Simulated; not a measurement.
**Band structure of ZnO**

```yaml
crystal:
  lattice:
    - [3.24940, 0.00000, 0.00000]
    - [-1.62470, 2.81406, 0.00000]
    - [0.00000, 0.00000, 5.20380]
  atoms:
    - { symbol: Zn, position: [0.33333, 0.66667, 0.00000] }
    - { symbol: Zn, position: [0.66667, 0.33333, 0.50000] }
    - { symbol: O, position: [0.33333, 0.66667, 0.38210] }
    - { symbol: O, position: [0.66667, 0.33333, 0.88210] }
```

Atoms are numbered in the order listed.

Structure: COD 9004178, as refined from experiment and not relaxed.

Computed with DFT, PBE, all-electron LAPW, scalar-relativistic.

The runs use a Γ-centred 11×11×6 k mesh, Fermi–Dirac smearing of 0.02 eV, basis error target 0.5 meV/atom, no spin polarisation.

Points in fractions of the reciprocal vectors of this cell: Γ (0, 0, 0), M (0.5, 0, 0), K (0.333, 0.333, 0), A (0, 0, 0.5), L (0.5, 0, 0.5), H (0.333, 0.333, 0.5). The path joins them by straight lines in the order Γ–M–K–Γ–A–L–H–A–L; legs that retrace an earlier one aren't tabulated. Energies are in eV from the top of the valence band.

Question: Is there a gap, and where are the band edges?

Answer: 0.82 eV, direct at Γ.

Question: List the levels between -20 and 8.5 eV at the symmetry points.

Answer: 
Γ: -18.06, -17.33, -5.72 (×2), -5.63, -5.58, -5.54 (×2), -4.54 (×2), -4.33 (×2), -4.04, -0.78 (×2), -0.09, 0.00 (×2), 0.82, 5.22, 8.27
M: -17.38, -17.16, -5.93, -5.73, -5.45, -5.07, -5.02, -4.93, -4.50, -4.37, -4.28, -4.21, -3.72, -3.58, -2.81, -2.27, -1.26, -0.86, 5.80, 6.89, 7.66
K: -17.21 (×2), -5.73, -5.36 (×2), -4.99, -4.69 (×2), -4.61, -4.48, -4.47 (×2), -3.76, -3.54 (×2), -1.90 (×2), -1.76, 7.71 (×2), 7.77, 8.17
A: -17.71 (×2), -5.89 (×2), -5.65 (×4), -4.41 (×4), -2.23 (×2), -0.39 (×4), 3.49 (×2)
L: -17.26 (×2), -6.11 (×2), -5.23 (×2), -5.15 (×2), -4.35 (×2), -4.25 (×2), -3.77 (×2), -1.52 (×2), -1.34 (×2), 5.75 (×2), 8.45 (×2)
H: -17.20 (×2), -5.72 (×2), -5.48 (×2), -4.96 (×2), -4.53 (×2), -4.01 (×2), -3.71 (×2), -2.71 (×2), -1.21 (×2), 8.03 (×2), 8.05 (×2)

Timing: the run behind this (4 atoms in its input) took 92 s on one thread (processor not recorded). The program was a development build.
